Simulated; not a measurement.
Write the native input for the program that does the following.

```
Task                : single point
Functional          : PBE
Potentials or basis : built-in PAW
Cutoff              : 420 eV (not typed: the program's choice for these potentials)
k mesh              : 9 × 9 × 5
Occupations         : gaussian, width 0.012 eV
Spin                : no spin polarisation
```

TiSe:

```
Se Ti
1.0
     3.55900    0.00000    0.00000
    -1.77950    3.08218    0.00000
     0.00000    0.00000    6.22000
Se Ti
2 2
Direct
  0.66667 0.33333 0.75000
  0.33333 0.66667 0.25000
  0.00000 0.00000 0.50000
  0.00000 0.00000 0.00000
```

The input as run:

input.yaml

```yaml
crystal:
  lattice:
    - [3.559, 0.0, 0.0]
    - [-1.7795, 3.0821844121, 0.0]
    - [0.0, 0.0, 6.22]
  atoms:
    - { symbol: Se, position: [0.6666666667, 0.3333333333, 0.75] }
    - { symbol: Se, position: [0.3333333333, 0.6666666667, 0.25] }
    - { symbol: Ti, position: [0.0, 0.0, 0.5] }
    - { symbol: Ti, position: [0.0, 0.0, 0.0] }
hamiltonian:
  xc: pbe
  pseudopotentials: { kind: paw }
kpoints:
  mp_grid: { grid: [9, 9, 5] }
scf:
  occupations: { method: gaussian, width: 0.012 }
output:
  forces: true
  stress: true
  eigenvalues: true
  write_density: true
  write_potential: true
  elf: true
  volumetric_format: npy
```

Potentials or basis: built-in PAW.

The run is started by

```console
$ dft run input.yaml --threads 2 --pin off --max-ram 5632MiB --backend cpu --events-out ev --progress --plain --runs-dir out
```

It gave:

- Pressure: 4.5 GPa
- Band gap on the k mesh: none (metal or under the smearing width)

Run time: 10 s on 2 threads of Intel(R) Xeon(R) Processor @ 2.50GHz (Skylake/Cascade Lake) (shared host), peak memory 0.41 GiB.
